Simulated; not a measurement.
**What DFT gives for CuBiS2**

```
Cu Bi S
1.0
     6.22779    0.00000    0.00000
     0.00000    3.97090    0.00000
     0.00000    0.00000   14.77044
Cu Bi S
4 4 8
Direct
  0.75080 0.75000 0.17210
  0.74920 0.25000 0.67210
  0.25080 0.75000 0.32790
  0.24920 0.25000 0.82790
  0.23150 0.25000 0.06294
  0.26850 0.75000 0.56294
  0.73150 0.25000 0.43706
  0.76850 0.75000 0.93706
  0.63530 0.25000 0.09760
  0.86470 0.75000 0.59760
  0.13530 0.25000 0.40240
  0.36470 0.75000 0.90240
  0.12610 0.75000 0.17740
  0.37390 0.25000 0.67740
  0.62610 0.75000 0.32260
  0.87390 0.25000 0.82260
```

Single point with PBE, no spin polarisation. Cutoff 420 eV, PAW datasets, 6×9×3 Γ-centred k mesh, fermi-dirac filling (width 0.1 eV).

(1) Where is the largest force?

(2) How is the charge shared?

(3) What is the band gap?

(4) Which orbitals make up the band edges?

Origin: a database entry at a rescaled volume. Caveats: an odd or shifted mesh can miss the band edges, so this level's true gap may be smaller; no spin-orbit coupling, which can shift this gap by tenths of an eV.

Answers

(1) The largest is on S9 (and as large on other atoms): 0.36 eV/Å, components (0.32, 0.00, 0.16). It makes 61° with the line to a nearest neighbour, Cu1 at 2.38 Å.

(2) Bader charges in e: Cu +0.51, Bi +1.12, S -0.85 to -0.78. In the mean Bi gives up most and S takes most.

(3) The gap on the k mesh is 0.62 eV; the mesh may miss the band edges, so the true gap of this level can be smaller.

(4) Within 0.7 eV of the edges, the states project mainly on Cu d (52 %) and S p (41 %) below the gap and on Bi p (46 %) and S p (31 %) above it.

The run behind this (16 atoms in its input) took 6.4 min (wall time) on one thread (processor not recorded). The program was a development build.
